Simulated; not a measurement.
Runs of the program on BW2. It takes space group I4/mcm (No. 140, tetragonal). The conventional cell has a = 5.568 Å, b = 5.568 Å, c = 4.744 Å, α = 90.00°, β = 90.00°, γ = 90.00°. W (site symmetry m2m) has 4 B at 2.38 Å and 3 W at 2.66 to 2.69 Å as nearest neighbours. B (site symmetry 422) has 2 B at 2.37 Å and 8 W at 2.38 Å as nearest neighbours.

```tsv
level	cutoff (eV)	gap on the mesh (eV)	pressure (GPa)	largest force (eV/Å)
BLYP	420	none	15.4	0.09
LDA	420	none	-9.2	0.12
PBEsol	420	none	-3.4	0.16
RPBE	420	none	(c)	0.16
r2SCAN	500	none	0.2	(a)
PBE	420	none	(b)	0.15
revPBE	420	none	7.7	0.16
```

Alike in all rows: task band structure; potentials or basis built-in PAW; no spin polarisation; cell as given; k mesh 5 × 5 × 5; smearing fermi-dirac 0.05 eV.

Question: Fill in the values left out.

Answer: (a) 0.14; (b) 4.8; (c) 8.8.

Caveats: spin-orbit coupling is left out, which moves the levels of the heavy elements; the PAW data sets come from PBE, with cores solved anew for the run's functional, which leaves a small shift of forces and pressure (some runs).

A k mesh can miss the band edges, and the runs leave out spin-orbit coupling on W.

A gap of «none» marks a metal or a gap under the smearing width.

Wall-clock times with 6 atoms in the input: PBE band structure, 11 s; PBEsol band structure, 12 s; RPBE band structure, 12 s; BLYP band structure, 12 s; LDA band structure, 19 s; revPBE band structure, 19 s; r2SCAN band structure, 25 s. They ran on 2 threads of Arm Neoverse N1. The times give a sense of scale, and aren't a controlled comparison. The hosts were shared, and the program was a development build.
